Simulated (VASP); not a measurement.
# TiSi (Amm2) in VASP: further runs

The runs below take TiSi through single point, with LDA.

All numbers are computed with VASP 6.6.1; they aren't measurements. Logs are shortened: lines on timing, memory, paths and dates and some standing lists are left out, and cuts for length are marked.

## Step 1: The crystal as given

Symmetry: Amm2, No. 38, orthorhombic system. The conventional cell has a = 3.799 Å, b = 3.613 Å, c = 4.279 Å, α = 90.00°, β = 90.00°, γ = 90.00°. Ti (site symmetry mm2) is surrounded by 8 Si at 2.62 to 2.90 Å and 4 Ti at 2.80 Å. Around Si (site symmetry mm2) lie 8 Ti at 2.62 to 2.90 Å and 4 Si at 2.80 Å.

The cell comes from a database or a generator and needn't be the stable form of this composition.

## Step 2: Single point, LDA

Contents of INCAR:

```
  ADDGRID = False
  ALGO = Normal
  EDIFF = 1E-6
  ENCUT = 300
  GGA = CA
  ISIF = 2
  ISMEAR = 0
  LASPH = True
  LCHARG = False
  LREAL = False
  LWAVE = False
  NELM = 100
  PREC = Accurate
  SIGMA = 0.05
```

Contents of KPOINTS:

```
k-points
0
Gamma
  3 4 4
```

Contents of POSCAR:

```
TiSi
1.0
    3.7989490000      0.0000000000      0.0000000000
    0.0000000000      1.8066970000      2.1394810000
    0.0000000000     -1.8066970000      2.1394810000
Ti Si
1 1
Direct
    0.0000000000      0.0448360000      0.0448360000
    0.5000000000      0.5566640000      0.5566640000
```

Potentials or basis: VASP PAW LDA potentials, release 64 (Ti_sv, Si).

Run with:

```
cat potpaw_LDA.64/Ti_sv/POTCAR potpaw_LDA.64/Si/POTCAR > POTCAR
mpirun -np 1 vasp_std > vasp.out
```

OUTCAR:

```text
EDIFF = 1E-6
   ENCUT = 300
   GGA = CA
   ISIF = 2
   ISMEAR = 0
   LASPH = True
   LREAL = False
   NELM = 100
   PREC = Accurate

 Found     14 irreducible k-points:

 Following reciprocal coordinates:
            Coordinates               Weight
  0.000000  0.000000  0.000000      1.000000
  0.333333  0.000000  0.000000      2.000000
  0.000000  0.250000 -0.000000      4.000000
  0.333333  0.250000 -0.000000      8.000000
  0.000000  0.500000 -0.000000      2.000000
  0.333333  0.500000 -0.000000      4.000000
   k-points           NKPTS =     14   k-points in BZ     NKDIM =     14   number of bands    NBANDS=     12
   number of dos      NEDOS =    301   number of ions     NIONS =      2
   total plane-waves  NPLWV =   6144
   dimension x,y,z NGX =    24 NGY =   16 NGZ =   16
   dimension x,y,z NGXF=    48 NGYF=   32 NGZF=   32
   ions per type =               1   1
   NGX,Y,Z   is equivalent  to a cutoff of  10.50,  9.50,  9.50 a.u.
   NGXF,Y,Z  is equivalent  to a cutoff of  21.01, 19.00, 19.00 a.u.
 SYSTEM =  unknown system
   PREC   = accura    normal or accurate (medium, high low for compatibility)
   ISTART =      0    job   : 0-new  1-cont  2-samecut
   ICHARG =      2    charge: 1-file 2-atom 10-const
   ISPIN  =      1    spin polarized calculation?
   LNONCOLLINEAR =      F non collinear calculations
   LSORBIT =      F    spin-orbit coupling
   LASPH  =      T    aspherical Exc in radial PAW
   ENCUT  =  300.0 eV  22.05 Ry    4.70 a.u.   5.37  3.95  3.95*2*pi/ulx,y,z
   NELM   =    100;   NELMIN=  2; NELMDL= -5     # of ELM steps
   EDIFF  = 0.1E-05   stopping-criterion for ELM
[... 8 lines left out ...]
   TEBEG  =    0.0;   TEEND  =   0.0 temperature during run
   PSTRESS=    0.0 pullay stress
   NELECT =      16.0000    total number of electrons
   NUPDOWN=      -1.0000    fix difference up-down
   EMIN   =  10.00;   EMAX   =-10.00  energy-range for DOS
   EFERMI =   0.00;   METHOD = LEGACY
   ISMEAR =     0;   SIGMA  =   0.05  broadening in eV -4-tet -1-fermi 0-gaus
   EFERMI_NEDOS =   21; number of points for ismear=-14 and -15
   IALGO  =     38    algorithm
   IMIX   =      4    mixing-type and parameters
     AMIX     =   0.40;   BMIX     =  1.00
     AMIX_MAG =   1.60;   BMIX_MAG =  1.00
  volume/ion in A,a.u.               =      14.68        99.10
  Fermi-wavevector in a.u.,A,eV,Ry     =   1.337065  2.526686 24.323706  1.787742
  Thomas-Fermi vector in A             =   2.465642
   LORBIT       =      0    0 simple, 1 ext, 2 COOP (PROOUT), +10 PAW based schemes
   GGA     = CA    functional components
   LHFCALC =     F    Hartree Fock is set to
   AEXX    =    0.0000 exact exchange contribution
   IVDW    =     0    specifies the selected vdW correction
   LEPSILON=     F    determine dielectric tensor
   LRPA    =     F    only Hartree local field effects (RPA)
 non-spin polarized calculation
 Gauss-broadening in eV      SIGMA  =   0.05
  energy-cutoff  :      300.00
  volume of cell :       29.37
 maximum number of plane-waves:       356
 NGX is ok and might be reduce to    24
   NGX = 11   NGY =  7   NGZ =  7

 number of electron      16.0000004 magnetization

 Free energy of the ion-electron system (eV)
  ---------------------------------------------------
  ext. energy  EPLUGINS =         0.00000000
  ---------------------------------------------------
  free energy    TOTEN  =       -15.65190511 eV

  energy without entropy =      -15.64708030  energy(sigma->0) =      -15.64949270

 E-fermi :   9.9393     XC(G=0): -11.9123

 val. band max:        9.8995929032   @ k =   0.3333   0.2500   0.2500
 cond. band min:       9.9606327332   @ k =   0.3333  -0.2500   0.2500
 fundamental gap:      0.0610398300
 Fermi energy:         9.9393414679

 k-point     1 :       0.0000    0.0000    0.0000
  band No.  band energies     occupation
      1     -46.1244      2.00000
      2     -22.9542      2.00000
      3     -22.4995      2.00000
      4     -22.4339      2.00000
      5      -1.6468      2.00000
      6       7.5314      2.00000
      7       8.3743      2.00000
      8       8.8064      2.00000
      9      11.4845      0.00000
     10      12.1544      0.00000
     11      12.6293      0.00000
     12      15.0128      0.00000

 k-point     2 :       0.3333    0.0000    0.0000
  band No.  band energies     occupation
      1     -46.1229      2.00000
      2     -22.9868      2.00000
      3     -22.4980      2.00000
      4     -22.4328      2.00000
      5      -0.7478      2.00000
      6       4.4012      2.00000
      7       9.0192      2.00000
      8      10.1366      0.00000
      9      10.6293      0.00000
     10      11.6772      0.00000
     11      12.6966      0.00000
     12      17.1991      0.00000

 k-point     3 :       0.0000    0.2500   -0.0000
  band No.  band energies     occupation
      1     -46.0889      2.00000
      2     -22.9186      2.00000
      3     -22.7492      2.00000
      4     -22.4483      2.00000
      5      -0.4317      2.00000
      6       7.5917      2.00000
      7       7.6594      2.00000
      8       8.4947      2.00000
      9      11.8435      0.00000
     10      12.0097      0.00000
     11      12.3060      0.00000
     12      12.9641      0.00000

 k-point     4 :       0.3333    0.2500   -0.0000
  band No.  band energies     occupation
      1     -46.0875      2.00000
      2     -22.9471      2.00000
      3     -22.7457      2.00000
      4     -22.4468      2.00000
      5       0.2454      2.00000
      6       5.4613      2.00000
      7       7.9814      2.00000
      8       9.2947      2.00000
      9      11.1999      0.00000
     10      11.4811      0.00000
     11      12.0509      0.00000
     12      13.7655      0.00000

 k-point     5 :       0.0000    0.5000   -0.0000
  band No.  band energies     occupation
      1     -46.0531      2.00000
      2     -23.0202      2.00000
      3     -22.8829      2.00000
      4     -22.4324      2.00000
      5       2.3810      2.00000
      6       3.7282      2.00000
      7       7.0961      2.00000
      8       8.9896      2.00000
      9      11.5386      0.00000
     10      12.1130      0.00000
     11      14.0755      0.00000
     12      14.8031      0.00000

 k-point     6 :       0.3333    0.5000   -0.0000
  band No.  band energies     occupation
      1     -46.0518      2.00000
      2     -23.0144      2.00000
      3     -22.9066      2.00000
      4     -22.4305      2.00000
      5       2.1551      2.00000
      6       4.7422      2.00000
      7       7.3180      2.00000
      8       8.6280      2.00000
      9      11.5928      0.00000
     10      11.7216      0.00000
     11      11.7431      0.00000
     12      13.4553      0.00000

 [... further k-points ...]
[... 5 lines left out ...]
  --------------------------------------------------------------------------------------
  -------------------------------------------------------------------------------------
  Total       -1.6787311     -0.5493360     -2.5971066      0.0000000      0.0000000      0.0000000
  in kB      -91.5808167    -29.9682557   -141.6814979      0.0000000      0.0000000      0.0000000
  external PRESSURE =     -87.7435234 kB  Pullay stress =       0.0000000 kB

 VOLUME and BASIS-vectors are now :
 -----------------------------------------------------------------------------
  energy-cutoff  :      300.00
  volume of cell :       29.37
      direct lattice vectors                 reciprocal lattice vectors
     3.798949000  0.000000000  0.000000000     0.263230699  0.000000000  0.000000000
     0.000000000  1.806697000  2.139481000     0.000000000  0.276748121  0.233701538
     0.000000000 -1.806697000  2.139481000     0.000000000 -0.276748121  0.233701538

 POSITION                                       TOTAL-FORCE (eV/Angst)
 -----------------------------------------------------------------------------------
      0.00000      0.00000      0.19185         0.000000      0.000000     -0.026170
      1.89947      0.00000      2.38194         0.000000      0.000000      0.026170
 -----------------------------------------------------------------------------------
    total drift:                               -0.000000     -0.000000      0.000305

  FREE ENERGIE OF THE ION-ELECTRON SYSTEM (eV)
  ---------------------------------------------------
  free  energy   TOTEN  =       -15.6519051051 eV

  energy  without entropy=      -15.6470803008  energy(sigma->0) =      -15.64949270
```

It took 3.3 s on 1 thread of AMD EPYC 7R43 (Zen 3), shared host; peak memory 0.08 GiB.

The run converged, but some of its settings lie outside the range that counts as converged, so its numbers aren't taken as properties of the crystal.

What came out:

```yaml
Free_energy: -15.6519 eV
Largest_force: 0.026 eV/Å
Band_gap_on_the_k_mesh: none (metal or under the smearing width)
```

Caveat: the k mesh is coarse (spacing up to 0.57 Å⁻¹), so the values aren't converged; the cutoff is under 1.25 times the usual one of these potentials, so pressure, stress and relaxed cells hold a basis-set (Pulay) error.

## Step 3: Single point, LDA

INCAR: that of step 2 with these lines changed.

```diff
@@ -3,3 +3,3 @@
   EDIFF = 1E-6
-  ENCUT = 300
+  ENCUT = 600
   GGA = CA
```

Contents of KPOINTS:

```
k-points
0
Gamma
  2 3 3
```

POSCAR is that of step 2.

Potentials or basis: VASP PAW LDA potentials, release 64 (Ti_sv, Si).

Run with:

```
cat potpaw_LDA.64/Ti_sv/POTCAR potpaw_LDA.64/Si/POTCAR > POTCAR
mpirun -np 1 vasp_std > vasp.out
```

OUTCAR:

```text
EDIFF = 1E-6
   ENCUT = 600
   GGA = CA
   ISIF = 2
   ISMEAR = 0
   LASPH = True
   LREAL = False
   NELM = 100
   PREC = Accurate

 Found      8 irreducible k-points:

 Following reciprocal coordinates:
            Coordinates               Weight
  0.000000  0.000000  0.000000      1.000000
  0.500000  0.000000  0.000000      1.000000
  0.000000  0.333333  0.000000      4.000000
  0.500000  0.333333  0.000000      4.000000
  0.000000  0.333333  0.333333      2.000000
  0.500000  0.333333  0.333333      2.000000
   k-points           NKPTS =      8   k-points in BZ     NKDIM =      8   number of bands    NBANDS=     12
   number of dos      NEDOS =    301   number of ions     NIONS =      2
   total plane-waves  NPLWV =  17280
   dimension x,y,z NGX =    30 NGY =   24 NGZ =   24
   dimension x,y,z NGXF=    60 NGYF=   48 NGZF=   48
   ions per type =               1   1
   NGX,Y,Z   is equivalent  to a cutoff of  13.13, 14.25, 14.25 a.u.
   NGXF,Y,Z  is equivalent  to a cutoff of  26.26, 28.50, 28.50 a.u.
 SYSTEM =  unknown system
   PREC   = accura    normal or accurate (medium, high low for compatibility)
   ISTART =      0    job   : 0-new  1-cont  2-samecut
   ICHARG =      2    charge: 1-file 2-atom 10-const
   ISPIN  =      1    spin polarized calculation?
   LNONCOLLINEAR =      F non collinear calculations
   LSORBIT =      F    spin-orbit coupling
   LASPH  =      T    aspherical Exc in radial PAW
   ENCUT  =  600.0 eV  44.10 Ry    6.64 a.u.   7.59  5.59  5.59*2*pi/ulx,y,z
   NELM   =    100;   NELMIN=  2; NELMDL= -5     # of ELM steps
   EDIFF  = 0.1E-05   stopping-criterion for ELM
[... 8 lines left out ...]
   TEBEG  =    0.0;   TEEND  =   0.0 temperature during run
   PSTRESS=    0.0 pullay stress
   NELECT =      16.0000    total number of electrons
   NUPDOWN=      -1.0000    fix difference up-down
   EMIN   =  10.00;   EMAX   =-10.00  energy-range for DOS
   EFERMI =   0.00;   METHOD = LEGACY
   ISMEAR =     0;   SIGMA  =   0.05  broadening in eV -4-tet -1-fermi 0-gaus
   EFERMI_NEDOS =   21; number of points for ismear=-14 and -15
   IALGO  =     38    algorithm
   IMIX   =      4    mixing-type and parameters
     AMIX     =   0.40;   BMIX     =  1.00
     AMIX_MAG =   1.60;   BMIX_MAG =  1.00
  volume/ion in A,a.u.               =      14.68        99.10
  Fermi-wavevector in a.u.,A,eV,Ry     =   1.337065  2.526686 24.323706  1.787742
  Thomas-Fermi vector in A             =   2.465642
   LORBIT       =      0    0 simple, 1 ext, 2 COOP (PROOUT), +10 PAW based schemes
   GGA     = CA    functional components
   LHFCALC =     F    Hartree Fock is set to
   AEXX    =    0.0000 exact exchange contribution
   IVDW    =     0    specifies the selected vdW correction
   LEPSILON=     F    determine dielectric tensor
   LRPA    =     F    only Hartree local field effects (RPA)
 non-spin polarized calculation
 Gauss-broadening in eV      SIGMA  =   0.05
  energy-cutoff  :      600.00
  volume of cell :       29.37
 maximum number of plane-waves:      1005
   NGX = 15   NGY = 11   NGZ = 11

 number of electron      16.0000003 magnetization

 Free energy of the ion-electron system (eV)
  ---------------------------------------------------
  ext. energy  EPLUGINS =         0.00000000
  ---------------------------------------------------
  free energy    TOTEN  =       -15.89890790 eV

  energy without entropy =      -15.89577336  energy(sigma->0) =      -15.89734063

 E-fermi :   9.9752     XC(G=0): -11.9100

 val. band max:        9.6966427599   @ k =   0.0000  -0.3333   0.3333
 cond. band min:       9.9751778039   @ k =   0.0000   0.3333   0.3333
 fundamental gap:      0.2785350440
 Fermi energy:         9.9751774226

 k-point     1 :       0.0000    0.0000    0.0000
  band No.  band energies     occupation
      1     -46.2627      2.00000
      2     -22.9994      2.00000
      3     -22.6794      2.00000
      4     -22.5452      2.00000
      5      -1.6221      2.00000
      6       7.4711      2.00000
      7       8.3985      2.00000
      8       8.7030      2.00000
      9      11.4093      0.00000
     10      12.1075      0.00000
     11      12.4863      0.00000
     12      15.0918      0.00000

 k-point     2 :       0.5000    0.0000    0.0000
  band No.  band energies     occupation
      1     -46.2608      2.00000
      2     -23.0431      2.00000
      3     -22.6776      2.00000
      4     -22.5436      2.00000
      5      -0.2406      2.00000
      6       3.5021      2.00000
      7       8.9828      2.00000
      8      10.3920      0.00000
      9      10.3990      0.00000
     10      11.5161      0.00000
     11      12.5696      0.00000
     12      17.0768      0.00000
[... 46 lines left out ...]
 k-point     6 :       0.5000    0.3333    0.3333
  band No.  band energies     occupation
      1     -46.1600      2.00000
      2     -22.9676      2.00000
      3     -22.9498      2.00000
      4     -22.9322      2.00000
      5       2.4622      2.00000
      6       6.0110      2.00000
      7       7.3624      2.00000
      8      10.3676      0.00000
      9      10.5125      0.00000
     10      11.5612      0.00000
     11      11.7410      0.00000
     12      11.8042      0.00000

 [... further k-points ...]
[... 5 lines left out ...]
  --------------------------------------------------------------------------------------
  -------------------------------------------------------------------------------------
  Total       -0.4514401     -0.8379917     -4.2851878      0.0000000      0.0000000      0.0000000
  in kB      -24.6276781    -45.7154612   -233.7723964      0.0000000      0.0000000      0.0000000
  external PRESSURE =    -101.3718452 kB  Pullay stress =       0.0000000 kB

 VOLUME and BASIS-vectors are now :
 -----------------------------------------------------------------------------
  energy-cutoff  :      600.00
  volume of cell :       29.37
      direct lattice vectors                 reciprocal lattice vectors
     3.798949000  0.000000000  0.000000000     0.263230699  0.000000000  0.000000000
     0.000000000  1.806697000  2.139481000     0.000000000  0.276748121  0.233701538
     0.000000000 -1.806697000  2.139481000     0.000000000 -0.276748121  0.233701538

 POSITION                                       TOTAL-FORCE (eV/Angst)
 -----------------------------------------------------------------------------------
      0.00000      0.00000      0.19185         0.000000      0.000000      0.039502
      1.89947      0.00000      2.38194         0.000000      0.000000     -0.039502
 -----------------------------------------------------------------------------------
    total drift:                               -0.000000      0.000000     -0.000162

  FREE ENERGIE OF THE ION-ELECTRON SYSTEM (eV)
  ---------------------------------------------------
  free  energy   TOTEN  =       -15.8989079026 eV

  energy  without entropy=      -15.8957733586  energy(sigma->0) =      -15.89734063
```

It took 6.3 s on 1 thread of AMD EPYC 7R43 (Zen 3), shared host; peak memory 0.1 GiB.

These settings aren't checked as converged: the numbers below hold their error.

Results:

```
Free energy            : -15.8989 eV
Pressure               : -10.1 GPa
Largest force          : 0.040 eV/Å
Band gap on the k mesh : none (metal or under the smearing width)
```

Caveat: the k mesh is coarse (spacing up to 0.83 Å⁻¹), so the values aren't converged.

## Step 4: For comparison

An earlier run on the cell as given: functional PBEsol; potentials or basis VASP PAW PBE potentials, release 64 (Ti_sv, Si); cutoff 520 eV; k mesh 7 × 10 × 10; occupations fermi-dirac, width 0.05 eV; no spin polarisation.

* Pressure: -4.4 GPa
* Largest force: 0.042 eV/Å
* Band gap on the k mesh: none (metal or under the smearing width)
